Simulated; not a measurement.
# CaNi2As2 (I4/mmm): equation of state, part 3 of 4

How stiff is CaNi2As2 (I4/mmm)? Energies and pressures are computed at volumes on both sides of the relaxed cell and fitted.

DFT PBE, scalar-relativistic, plane waves, PAW.

## (4) At 0.960 of the relaxed volume

Input file input.yaml:

```yaml
crystal:
  lattice:
    - [-2.0204152049, 2.0204152049, 4.9368682724]
    - [2.0204152049, -2.0204152049, 4.9368682724]
    - [2.0204152049, 2.0204152049, -4.9368682724]
  atoms:
    - { symbol: Ca, position: [0.0, 0.0, 0.0] }
    - { symbol: Ni, position: [0.75, 0.25, 0.5] }
    - { symbol: Ni, position: [0.25, 0.75, 0.5] }
    - { symbol: As, position: [0.3692378849, 0.3692378849, 0.0] }
    - { symbol: As, position: [0.6307621151, 0.6307621151, 0.0] }
basis:
  ecutwfc: 420
  ecutrho_ratio: 4
kpoints:
  mp_grid: { grid: [14, 14, 14] }
hamiltonian:
  xc: pbe
scf:
  occupations: { method: gaussian, width: 0.05 }
output:
  forces: true
  stress: true
  eigenvalues: true
relax:
  f_tol: 0.01
  max_steps: 40
  cell: { stress_tol: 0.1, fix: [volume] }
```

Started as:

```console
dft run input.yaml --threads 2 --pin off --max-ram 5120MiB --backend cpu --events-out ev --progress --plain --runs-dir out
```

Standard output:

```text
Warning: RAYON_NUM_THREADS=2 ignored (pool sized by the plan → 2); use --threads N
Engine: dft, aarch64-unknown-linux-gnu
Pseudopotentials: kind: paw
Pseudopotential: Ca, paw, valence charge 10, recommended cutoff 420 eV (normal), Ca.paw
Pseudopotential: Ni, paw, valence charge 18, recommended cutoff 420 eV (normal), Ni.paw
Pseudopotential: As, paw, valence charge 15, recommended cutoff 420 eV (normal), As.paw
Functional definition: PBE
  parameter kappa = 0.804
  parameter beta = 0.06672455060314922
  exchange = pbe_x(kappa = kappa, mu = beta*pi^2/3)
  correlation = pbe_c(beta = beta)
Crystal: 5 atoms, lattice volume = 80.611 Å³
Basis set: ecut = 420 eV, 1621 PW (Γ), exchange–correlation on 80×80×80 points (8 copies of the dense FFT grid, shifted against one another)
Bands: 46, of which v1, the nominal top of the filled ones, is band 38 counted from 1 (37 counted from 0)
Symmetry: 16 space group operations
Space group: I4/mmm (ITA 139), of the structure as read, at distance tolerance 4.3e-5 Å
k-points: 244 of 2744
Non-local potential: Ca, projectors of the file, l = 0: 3, l = 1: 2, l = 2: 2
Non-local potential: Ni, projectors of the file, l = 0: 3, l = 1: 2, l = 2: 3, l = 3: 1
Non-local potential: As, projectors of the file, l = 0: 2, l = 1: 2, l = 2: 3, l = 3: 1
PAW form: soft (Blöchl's): semilocal exchange-correlation on the pseudo side does not see the compensation charge
PAW one-centre angular grid: Ca, 110 points (default); XC on 64 Gauss nodes
PAW one-centre angular grid: Ni, 590 points (default); XC on 64 Gauss nodes
PAW one-centre angular grid: As, 590 points (default); XC on 64 Gauss nodes
Initial density: superposition of atomic densities (neutral atoms: chi_scale 0, normalization atom), corrected by the library's trained network
Initial wavefunctions: pseudopotential atomic-orbital guess
Functional: x = pbe(κ = 0.804, μ = 0.2195149727645171), c = pbe(β = 0.06672455060314922)
SCF iter   1: F=—  HF=-23211.872554 eV  |F-HF|=—  |Δ(HF+E_count)|=         —  Δρ=4.20e-3  dr2=1.46e-2  ethr=1.77e-3  ⟨swp⟩=6.7  Hψ=44936  notcnv=0  defer=70
preconditioner: auto → Kerker (q_TF=auto, 2.702 Å⁻¹)  [metal: Δε(μ)=0.012 eV  Ē_g=10.056 eV  σ=0.050 eV  W_gap=0.14  n_scr=32 (ndim 8)  ℏωp=25.5 eV  f_vac=0.000  D(μ)=2.33/eV (n_scr^D=14)]
SCF iter   2: F=—  HF=-23211.872246 eV  |F-HF|=—  |Δ(HF+E_count)|=   3.08e-4  Δρ=1.28e-3  dr2=1.21e-3  ethr=1.92e-5  ⟨swp⟩=2.0  Hψ=17270  notcnv=0  defer=279
SCF iter   3: F=—  HF=-23211.872100 eV  |F-HF|=—  |Δ(HF+E_count)|=   1.46e-4  Δρ=6.70e-4  dr2=5.75e-4  ethr=1.59e-6  ⟨swp⟩=2.0  Hψ=15349  notcnv=0  defer=279
SCF iter   4: F=—  HF=-23211.872048 eV  |F-HF|=—  |Δ(HF+E_count)|=   5.21e-5  Δρ=2.16e-4  dr2=6.78e-5  ethr=7.57e-7  ⟨swp⟩=2.0  Hψ=12695  notcnv=0  defer=279
SCF iter   5: F=—  HF=-23211.872039 eV  |F-HF|=—  |Δ(HF+E_count)|=   8.73e-6  Δρ=5.63e-5  dr2=2.54e-6  ethr=8.92e-8  ⟨swp⟩=2.0  Hψ=14176  notcnv=0  defer=279
SCF iter   6: F=—  HF=-23211.872038 eV  |F-HF|=—  |Δ(HF+E_count)|=   8.61e-7  Δρ=2.78e-5  dr2=6.39e-7  ethr=3.35e-9  ⟨swp⟩=2.0  Hψ=16707  notcnv=0  defer=279
SCF iter   7: F=-23211.872038 eV  HF=-23211.872038 eV  |F-HF|=1.13e-8  |Δ(HF+E_count)|=   7.42e-8  Δρ=9.36e-6  dr2=8.94e-8  ethr=1.32e-10  ⟨swp⟩=7.1  Hψ=54651  notcnv=0
SCF 1 converged in 7 iterations: F = -23211.872038 eV  dr2 = 8.94e-8
relax step   1: F+E_penalty+E_count = -23211.87203830 eV  Δ(F+E_penalty+E_count) = +0.000e0 eV  max|allowed force component| = 1.351e-1 eV/Å  Δτ_max = 0.0000 Å  P = +4.136 GPa  Ω = 80.611 Å³  fix = [volume]  reactions: volume +4.136 GPa  (7 SCF iters, dr2 threshold 1.00e-7 eV, accepted)
Initial density: handed on by an earlier stage of this run
Initial wavefunctions: those handed on with the density
iter 1 solved again at ethr=1.69e-7 eV; its pass at ethr=3.10e-3 eV (dr2=1.28e-4 eV) is discarded
SCF iter   1: F=—  HF=-23211.873136 eV  |F-HF|=—  |Δ(HF+E_count)|=         —  Δρ=5.44e-4  dr2=1.22e-4  ethr=1.69e-7  ⟨swp⟩=2.0  Hψ=40119  notcnv=0
preconditioner: auto → Kerker (q_TF=auto, 2.702 Å⁻¹)  [metal: Δε(μ)=0.006 eV  Ē_g=10.041 eV  σ=0.050 eV  W_gap=0.07  n_scr=32 (ndim 8)  ℏωp=25.5 eV  f_vac=0.000  D(μ)=2.28/eV (n_scr^D=14)]
SCF iter   2: F=—  HF=-23211.873126 eV  |F-HF|=—  |Δ(HF+E_count)|=   1.02e-5  Δρ=2.47e-4  dr2=2.45e-5  ethr=1.61e-7  ⟨swp⟩=1.0  Hψ=11226  notcnv=0
SCF iter   3: F=—  HF=-23211.873124 eV  |F-HF|=—  |Δ(HF+E_count)|=   2.23e-6  Δρ=6.49e-5  dr2=2.45e-6  ethr=3.23e-8  ⟨swp⟩=2.0  Hψ=13051  notcnv=0
iter 4 did not close the SCF: its close was put off for the readings that it lacked (scf_convergence_deferred on its scf_iter line)
SCF iter   4: F=-23211.873123 eV  HF=-23211.873124 eV  |F-HF|=1.56e-7  |Δ(HF+E_count)|=   1.73e-7  Δρ=1.73e-5  dr2=3.02e-7  ethr=3.23e-9  ⟨swp⟩=2.1  Hψ=14377  notcnv=0
iter 5 did not close the SCF: its close was put off for the readings that it lacked (scf_convergence_deferred on its scf_iter line)
SCF iter   5: F=-23211.873123 eV  HF=-23211.873123 eV  |F-HF|=1.29e-8  |Δ(HF+E_count)|=   4.34e-8  Δρ=4.17e-6  dr2=2.54e-8  ethr=3.97e-10  ⟨swp⟩=2.2  Hψ=15578  notcnv=0
SCF iter   6: F=-23211.873123 eV  HF=-23211.873123 eV  |F-HF|=4.42e-9  |Δ(HF+E_count)|=   2.49e-9  Δρ=2.65e-6  dr2=6.17e-9  ethr=3.34e-11  ⟨swp⟩=2.0  Hψ=35694  notcnv=0
SCF 2 converged in 6 iterations: F = -23211.873123 eV  dr2 = 6.17e-9
relax step   2: F+E_penalty+E_count = -23211.87312346 eV  Δ(F+E_penalty+E_count) = -1.085e-3 eV  max|allowed force component| = 5.486e-2 eV/Å  Δτ_max = 0.0057 Å  P = +3.984 GPa  Ω = 80.611 Å³  energy of the carried Pulay correction = -8.274e-18 eV  fix = [volume]  reactions: volume +3.984 GPa  (6 SCF iters, dr2 threshold 5.00e-7 eV, accepted)
iter 1 solved again at ethr=5.16e-8 eV; its pass at ethr=3.10e-3 eV (dr2=3.92e-5 eV) is discarded
SCF iter   1: F=—  HF=-23211.873347 eV  |F-HF|=—  |Δ(HF+E_count)|=         —  Δρ=3.55e-4  dr2=3.82e-5  ethr=5.16e-8  ⟨swp⟩=2.2  Hψ=46567  notcnv=0
preconditioner: auto → Kerker (q_TF=auto, 2.702 Å⁻¹)  [metal: Δε(μ)=0.001 eV  Ē_g=10.037 eV  σ=0.050 eV  W_gap=0.01  n_scr=32 (ndim 8)  ℏωp=25.5 eV  f_vac=0.000  D(μ)=2.25/eV (n_scr^D=14)]
SCF iter   2: F=—  HF=-23211.873343 eV  |F-HF|=—  |Δ(HF+E_count)|=   3.90e-6  Δρ=1.71e-4  dr2=8.42e-6  ethr=5.03e-8  ⟨swp⟩=1.0  Hψ=11236  notcnv=0
SCF iter   3: F=—  HF=-23211.873343 eV  |F-HF|=—  |Δ(HF+E_count)|=   6.36e-7  Δρ=4.75e-5  dr2=9.99e-7  ethr=1.11e-8  ⟨swp⟩=2.4  Hψ=15630  notcnv=0
SCF iter   4: F=—  HF=-23211.873343 eV  |F-HF|=—  |Δ(HF+E_count)|=   1.32e-7  Δρ=1.21e-5  dr2=1.90e-7  ethr=1.31e-9  ⟨swp⟩=2.1  Hψ=14858  notcnv=0
iter 5 did not close the SCF: its close was put off for the readings that it lacked (scf_convergence_deferred on its scf_iter line)
SCF iter   5: F=-23211.873343 eV  HF=-23211.873343 eV  |F-HF|=2.30e-8  |Δ(HF+E_count)|=   2.41e-8  Δρ=4.40e-6  dr2=2.34e-8  ethr=2.50e-10  ⟨swp⟩=1.4  Hψ=11741  notcnv=0
SCF iter   6: F=-23211.873343 eV  HF=-23211.873343 eV  |F-HF|=1.94e-9  |Δ(HF+E_count)|=   3.47e-9  Δρ=1.17e-6  dr2=1.36e-9  ethr=3.08e-11  ⟨swp⟩=2.0  Hψ=37030  notcnv=0
SCF 3 converged in 6 iterations: F = -23211.873343 eV  dr2 = 1.36e-9
relax step   3: F+E_penalty+E_count = -23211.87334252 eV  Δ(F+E_penalty+E_count) = -2.191e-4 eV  max|allowed force component| = 8.117e-4 eV/Å  Δτ_max = 0.0041 Å  P = +3.882 GPa  Ω = 80.611 Å³  energy of the carried Pulay correction = +2.758e-17 eV  fix = [volume]  reactions: volume +3.882 GPa  (6 SCF iters, dr2 threshold 1.88e-7 eV, accepted)
Initial wavefunctions: pseudopotential atomic-orbital guess (no wavefunctions were taken with the density)
iter 1 solved again at ethr=2.07e-6 eV; its pass at ethr=3.10e-3 eV (dr2=1.57e-3 eV) is discarded
SCF iter   1: F=—  HF=-23211.873342 eV  |F-HF|=—  |Δ(HF+E_count)|=         —  Δρ=1.84e-6  dr2=2.80e-9  ethr=2.07e-6  ⟨swp⟩=2.1  Hψ=68114  notcnv=0
eigensolver tolerance schedule: the retry pair's looser diagonalisation over-reported the residual by 561298.25 of it (diagonalisation noise at an unbounded share of the residual, at the tolerance the schedule requests for it); recorded, not acted on — ethr = c·dr2/N_el stays at c = 1.0e-1
SCF iter   2: F=—  HF=-23211.873343 eV  |F-HF|=—  |Δ(HF+E_count)|=   3.71e-7  Δρ=8.13e-7  dr2=7.79e-10  ethr=3.68e-12  ⟨swp⟩=4.0  Hψ=36094  notcnv=0
SCF iter   3: F=—  HF=-23211.873343 eV  |F-HF|=—  |Δ(HF+E_count)|=  1.09e-10  Δρ=5.44e-7  dr2=4.08e-10  ethr=1.02e-12  ⟨swp⟩=2.0  Hψ=13662  notcnv=0
iter 4 did not close the SCF: its close was put off for the readings that it lacked (scf_convergence_deferred on its scf_iter line)
SCF iter   4: F=-23211.873343 eV  HF=-23211.873343 eV  |F-HF|=9.46e-11  |Δ(HF+E_count)|=  5.09e-11  Δρ=2.93e-7  dr2=1.08e-10  ethr=1.00e-12  ⟨swp⟩=1.3  Hψ=11410  notcnv=0
iter 5 did not close the SCF: its close was put off for the readings that it lacked (scf_convergence_deferred on its scf_iter line)
SCF iter   5: F=-23211.873343 eV  HF=-23211.873343 eV  |F-HF|=0.00e0  |Δ(HF+E_count)|=  3.27e-11  Δρ=8.37e-8  dr2=9.14e-12  ethr=1.00e-12  ⟨swp⟩=1.0  Hψ=11224  notcnv=0
iter 6 did not close the SCF: its close was put off for the readings that it lacked (scf_convergence_deferred on its scf_iter line)
SCF iter   6: F=-23211.873343 eV  HF=-23211.873343 eV  |F-HF|=3.64e-12  |Δ(HF+E_count)|=  7.28e-12  Δρ=2.77e-8  dr2=3.99e-13  ethr=1.00e-12  ⟨swp⟩=1.0  Hψ=11224  notcnv=0
iter 7 did not close the SCF: its close was put off for the readings that it lacked (scf_convergence_deferred on its scf_iter line)
SCF iter   7: F=-23211.873343 eV  HF=-23211.873343 eV  |F-HF|=0.00e0  |Δ(HF+E_count)|=  3.64e-12  Δρ=6.91e-9  dr2=4.52e-14  ethr=1.00e-12  ⟨swp⟩=1.0  Hψ=11224  notcnv=0
SCF iter   8: F=-23211.873343 eV  HF=-23211.873343 eV  |F-HF|=0.00e0  |Δ(HF+E_count)|=    0.00e0  Δρ=4.12e-9  dr2=1.83e-14  ethr=1.00e-12  ⟨swp⟩=2.0  Hψ=25499  notcnv=0
SCF 4 converged in 8 iterations: F = -23211.873343 eV  dr2 = 1.83e-14
relax step   4: F+E_penalty+E_count = -23211.87334280 eV  Δ(F+E_penalty+E_count) = -2.803e-7 eV  max|allowed force component| = 8.131e-4 eV/Å  Δτ_max = 0.0000 Å  P = +3.882 GPa  Ω = 80.611 Å³  fix = [volume]  reactions: volume +3.882 GPa  stress off target by 9.80e-3 GPa on what of the cell is left free  SCF on the basis re-selected at this cell (its energy is not comparable with the rows above)  (8 SCF iters)
basis re-selected at this cell: Δ(F+E_penalty+E_count) = -2.803e-7 eV, ΔP = -0.000 GPa vs the last step (what re-selecting the basis moved, of the pressure what is left beyond the Pulay correction that the steps carried, after the strain that the cell walked since its last selection, with what the two solves' SCF thresholds leave and, on support functions, any second-order correction that the steps lacked; it is no measure of the basis error at this ecutwfc). This SCF's stress stands 9.80e-3 GPa from its target on what of the cell is left free (relax.cell.stress_tol is 1.00e-1 GPa) and its largest allowed force component is 8.13e-4 eV/Å (relax.f_tol is 1.00e-2 eV/Å): within both
SCF converged after 8 iterations
Free energy (F): -23211.873343 eV
Harris-Foulkes:  -23211.873343 eV  (|F-HF|=0.00e0)
Internal energy: -23211.870531 eV  (E = F + TS)
E sigma→0 (E₀):  -23211.871937 eV
Entropy (-TS):   -0.002811 eV (-0.562 meV/atom)
Fermi energy:    13.864291 eV
--- Per-component energies (eV) ---
  E_band       = -1176.898952
  E_kinetic    = 1060.115966
  E_local      = -12961.829542  (includes V_loc(G=0)·N_el)
  E_nonlocal   = 6.133393
  E_hartree    = 5972.439853
  E_xc         = -468.254796
  E_vxc        = -552.703862  (∫ρ·V_xc dr)
  E_paw        = -7800.719185  (= ΣΔE_a)
  E_vpaw       = -673.495615  (= ΣTr[D̂ρ^β])
  E_aug_tail   = 0.001015  (compensation charges beyond the density's cutoff)
  E_ewald      = -9019.757235
  E_smearing   = -0.002811  (= −TS)
  E_closure    = -0.000000  (closes the sum)
  Σ components = -23211.873343   (vs F -23211.873343, Δ=0.00e0)
--- Forces (eV/Å), atoms counted from 1 ---
  atom   1  Ca     0.00000000     0.00000000    -0.00000000
  atom   2  Ni     0.00000000    -0.00000000     0.00000000
  atom   3  Ni    -0.00000000     0.00000000    -0.00000000
  atom   4  As     0.00000000    -0.00000000    -0.00081311
  atom   5  As    -0.00000000    -0.00000000     0.00081311
  max |Σ_I F_I| component: 6.07e-18 eV/Å
--- Stress (GPa, compression-positive) ---
        3.877056      -0.000000       0.000000
       -0.000000       3.877056       0.000000
        0.000000      -0.000000       3.891763
  P = ⅓ Tr σ = 3.8820 GPa (38.820 kbar)
--- Band table (eV; the first three rows and the last of 244) ---
  k-point 0: bands = ["-89.2932", "-89.2898", "-49.7427", "-49.7381", "-49.7159", "-49.7159", "-49.6926", "-49.6926", "-26.9270", "-22.1838", "-22.1403", "-22.1403", "-22.1159", "-22.1159", "-22.1051", "-22.0636", "-22.0622", "-22.0545", "-22.0497", "-7.9802", "-7.9802", "-7.9678", "0.2359", "3.4713", "7.3003", "9.8571", "9.8571", "10.6160", "10.6779", "10.6779", "10.9879", "12.1494", "12.1702", "12.4795", "12.5933", "12.5933", "13.0513", "14.4428", "14.6524", "14.6524", "16.5109", "17.1415", "17.2804", "17.5790", "18.3646", "19.0856"]
  k-point 1: bands = ["-89.2931", "-89.2899", "-49.7426", "-49.7382", "-49.7160", "-49.7146", "-49.6939", "-49.6925", "-26.9266", "-22.1838", "-22.1405", "-22.1404", "-22.1160", "-22.1158", "-22.1050", "-22.0636", "-22.0621", "-22.0545", "-22.0498", "-7.9852", "-7.9833", "-7.9669", "0.3002", "3.4589", "7.3550", "9.7060", "9.8512", "10.4820", "10.6512", "10.7051", "11.0250", "12.1300", "12.1657", "12.4357", "12.4764", "12.5515", "13.1490", "13.9219", "14.3766", "15.3310", "16.8408", "17.0951", "17.6412", "17.8242", "18.3755", "19.0928"]
  k-point 2: bands = ["-89.2928", "-89.2901", "-49.7422", "-49.7385", "-49.7164", "-49.7111", "-49.6975", "-49.6922", "-26.9256", "-22.1838", "-22.1409", "-22.1404", "-22.1162", "-22.1156", "-22.1049", "-22.0634", "-22.0618", "-22.0544", "-22.0500", "-7.9981", "-7.9919", "-7.9642", "0.4807", "3.4270", "7.4877", "9.3706", "9.8338", "9.9873", "10.7530", "10.7667", "11.1081", "12.0959", "12.1314", "12.3180", "12.3243", "12.4429", "13.2537", "13.4630", "13.9737", "16.2253", "17.0733", "17.1553", "18.2434", "18.5675", "18.7355", "18.8794"]
  k-point 243: bands = ["-89.2932", "-89.2898", "-49.7427", "-49.7381", "-49.7159", "-49.7159", "-49.6926", "-49.6926", "-26.9268", "-22.1846", "-22.1421", "-22.1421", "-22.1140", "-22.1140", "-22.1042", "-22.0651", "-22.0608", "-22.0526", "-22.0517", "-7.9815", "-7.9804", "-7.9804", "1.2839", "1.6249", "8.5402", "10.1295", "10.1295", "10.1667", "10.1667", "10.8202", "11.0081", "11.7032", "12.4829", "12.6396", "12.6396", "13.0513", "13.8026", "14.6778", "14.8398", "15.9084", "16.0867", "16.0867", "17.4954", "17.8413", "18.3386", "18.3386"]
--- Relaxed structure (3 steps of the walk, 3 accepted, 1 SCFs on fresh bases) ---
  F+E_penalty+E_count = -23211.87334280 eV   max|allowed force component| = 8.131e-4 eV/Å   (the final SCF, on the basis selected at the relaxed cell)
  cell:  # Å, volume = 80.6107 Å³
    - [-2.0200578519155843, 2.0200578519155843, 4.938615114110598]
    - [2.0200578519155843, -2.0200578519155843, 4.938615114110598]
    - [2.0200578519155843, 2.0200578519155843, -4.938615114110598]
  atoms:
    - { symbol: Ca, position: [3.5138135762603435e-20, 3.513813576260346e-20, -1.3404863404938585e-36] }
    - { symbol: Ni, position: [0.75, 0.25000000000000006, 0.5] }
    - { symbol: Ni, position: [0.25000000000000006, 0.75, 0.5] }
    - { symbol: As, position: [0.37023228344268627, 0.37023228344268627, -2.2654582617968596e-35] }
    - { symbol: As, position: [0.6297677165573139, 0.6297677165573139, -2.865183883183531e-35] }
```

Run time: 2 min. Hardware: 2 threads of Arm Neoverse V1, shared host; peak memory 0.89 GiB.

Relaxation path:

| step | energy from step 1 (meV/atom) | largest force component (eV/Å) | pressure (GPa) | volume (Å³/atom) |
| --- | --- | --- | --- | --- |
| 1 | 0.0 | 0.135 | 4.14 | 16.122 |
| 2 | -0.2 | 0.055 | 3.98 | 16.122 |
| 3 | -0.3 | 0.001 | 3.88 | 16.122 |
| 4 | -0.3 | 0.001 | 3.88 | 16.122 |

Step 1 is the start. Step 4 repeats the geometry before it on a plane-wave basis chosen anew for the final cell, which leaves the energy as it was.

In short: volume 16.122 Å³/atom, pressure 3.88 GPa, a metal on this mesh.

(Continued in part 4 of 4.)
